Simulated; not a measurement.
Geometry optimisation: input, command and trajectory.

```yaml
crystal:
  lattice:
    - [3.64760392, 0.0, 0.0]
    - [0.0, 4.07717859, 0.0]
    - [0.0, 0.0, 8.90792645]
  atoms:
    - { symbol: In, position: [0.5, 0.5, 0.88846919] }
    - { symbol: In, position: [0.0, 0.0, 0.11153081] }
    - { symbol: Br, position: [0.0, 0.5, 0.66877069] }
    - { symbol: Br, position: [0.5, 0.0, 0.33122931] }
    - { symbol: O, position: [0.0, 0.5, 0.03681074] }
    - { symbol: O, position: [0.5, 0.0, 0.96318926] }
basis:
  ecutwfc: 420
kpoints:
  mp_grid: { grid: [8, 8, 4] }
hamiltonian:
  xc: pbe
  dispersion: d3bj
scf:
  occupations: { method: gaussian, width: 0.02 }
output:
  forces: true
  stress: true
  eigenvalues: true
relax:
  adjacent_minimum: "off"
  f_tol: 0.005
  max_steps: 80
  cell: { stress_tol: 0.05 }
```

```bash
dft run input.yaml --threads 1 --pin off --max-ram 2560MiB --backend cpu --events-out ev --progress --plain --runs-dir out
```

Method: DFT PBE+D3(BJ), scalar-relativistic, plane waves, PAW.

Of 8 frames 7 are shown, positions in Å and forces in eV/Å; the SCF threshold varies from step to step. Steps run on the plane waves of an earlier cell, with a Pulay correction in the pressure. The basis is chosen afresh for the last frame, the zero of the energies, and at times for earlier ones too; energy and pressure step there, also at an unchanged geometry.

```xyz
6
Lattice="3.6476 0.0000 0.0000 0.0000 4.0772 0.0000 0.0000 0.0000 8.9079" Properties=species:S:1:pos:R:3:forces:R:3 pbc="T T T" step=1 free_energy_over_end_meV_per_atom=2.55 pressure_GPa=1.04
In    1.8238    2.0386    7.9144    0.0000    0.0000   -0.1828
In    0.0000    0.0000    0.9935    0.0000    0.0000    0.1828
Br    0.0000    2.0386    5.9574    0.0000    0.0000   -0.1578
Br    1.8238    0.0000    2.9506    0.0000    0.0000    0.1578
O     0.0000    2.0386    0.3279    0.0000    0.0000    0.0341
O     1.8238    0.0000    8.5800    0.0000    0.0000   -0.0341
6
Lattice="3.6333 0.0000 0.0000 0.0000 4.0806 0.0000 0.0000 0.0000 8.7655" Properties=species:S:1:pos:R:3:forces:R:3 pbc="T T T" step=2 free_energy_over_end_meV_per_atom=1.22 pressure_GPa=-0.34
In    1.8167    2.0403    7.7383    0.0000    0.0000   -0.0109
In    0.0000    0.0000    1.0272    0.0000    0.0000    0.0109
Br    0.0000    2.0403    5.7424    0.0000    0.0000    0.2133
Br    1.8167    0.0000    3.0232    0.0000    0.0000   -0.2133
O     0.0000    2.0403    0.3305    0.0000    0.0000   -0.0100
O     1.8167    0.0000    8.4351    0.0000    0.0000    0.0100
6
Lattice="3.6557 0.0000 0.0000 0.0000 4.0856 0.0000 0.0000 0.0000 8.7898" Properties=species:S:1:pos:R:3:forces:R:3 pbc="T T T" step=3 free_energy_over_end_meV_per_atom=-0.12 pressure_GPa=-0.05
In    1.8278    2.0428    7.7782    0.0000    0.0000   -0.0206
In    0.0000    0.0000    1.0116    0.0000    0.0000    0.0206
Br    0.0000    2.0428    5.8079    0.0000    0.0000    0.0203
Br    1.8278    0.0000    2.9819    0.0000    0.0000   -0.0203
O     0.0000    2.0428    0.3282    0.0000    0.0000    0.0031
O     1.8278    0.0000    8.4616    0.0000    0.0000   -0.0031
6
Lattice="3.6589 0.0000 0.0000 0.0000 4.0868 0.0000 0.0000 0.0000 8.7583" Properties=species:S:1:pos:R:3:forces:R:3 pbc="T T T" step=4 free_energy_over_end_meV_per_atom=-0.27 pressure_GPa=-0.02
In    1.8294    2.0434    7.7479    0.0000    0.0000   -0.0069
In    0.0000    0.0000    1.0104    0.0000    0.0000    0.0069
Br    0.0000    2.0434    5.7812    0.0000    0.0000    0.0045
Br    1.8294    0.0000    2.9771    0.0000    0.0000   -0.0045
O     0.0000    2.0434    0.3281    0.0000    0.0000    0.0044
O     1.8294    0.0000    8.4302    0.0000    0.0000   -0.0044
6
Lattice="3.6602 0.0000 0.0000 0.0000 4.0880 0.0000 0.0000 0.0000 8.7304" Properties=species:S:1:pos:R:3:forces:R:3 pbc="T T T" step=5 free_energy_over_end_meV_per_atom=-0.38 pressure_GPa=0.00
In    1.8301    2.0440    7.7206    0.0000    0.0000    0.0021
In    0.0000    0.0000    1.0098    0.0000    0.0000   -0.0021
Br    0.0000    2.0440    5.7559    0.0000    0.0000   -0.0009
Br    1.8301    0.0000    2.9745    0.0000    0.0000    0.0009
O     0.0000    2.0440    0.3284    0.0000    0.0000    0.0036
O     1.8301    0.0000    8.4020    0.0000    0.0000   -0.0036
6
Lattice="3.6602 0.0000 0.0000 0.0000 4.0880 0.0000 0.0000 0.0000 8.7304" Properties=species:S:1:pos:R:3:forces:R:3 pbc="T T T" step=6 free_energy_over_end_meV_per_atom=0.01 pressure_GPa=-0.02
In    1.8301    2.0440    7.7206    0.0000    0.0000    0.0018
In    0.0000    0.0000    1.0098    0.0000    0.0000   -0.0018
Br    0.0000    2.0440    5.7559    0.0000    0.0000   -0.0011
Br    1.8301    0.0000    2.9745    0.0000    0.0000    0.0011
O     0.0000    2.0440    0.3284    0.0000    0.0000    0.0038
O     1.8301    0.0000    8.4020    0.0000    0.0000   -0.0038
6
Lattice="3.6604 0.0000 0.0000 0.0000 4.0888 0.0000 0.0000 0.0000 8.7094" Properties=species:S:1:pos:R:3:forces:R:3 pbc="T T T" step=8 free_energy_over_end_meV_per_atom=0.00 pressure_GPa=0.00
In    1.8302    2.0444    7.7001    0.0000    0.0000    0.0034
In    0.0000    0.0000    1.0092    0.0000    0.0000   -0.0034
Br    0.0000    2.0444    5.7362    0.0000    0.0000   -0.0013
Br    1.8302    0.0000    2.9732    0.0000    0.0000    0.0013
O     0.0000    2.0444    0.3289    0.0000    0.0000    0.0022
O     1.8302    0.0000    8.3805    0.0000    0.0000   -0.0022
```

It took 2.9 min on 1 thread of Intel(R) Xeon(R) Platinum 8259CL CPU @ 2.50GHz (Skylake/Cascade Lake) (shared host), peak memory 0.6 GiB.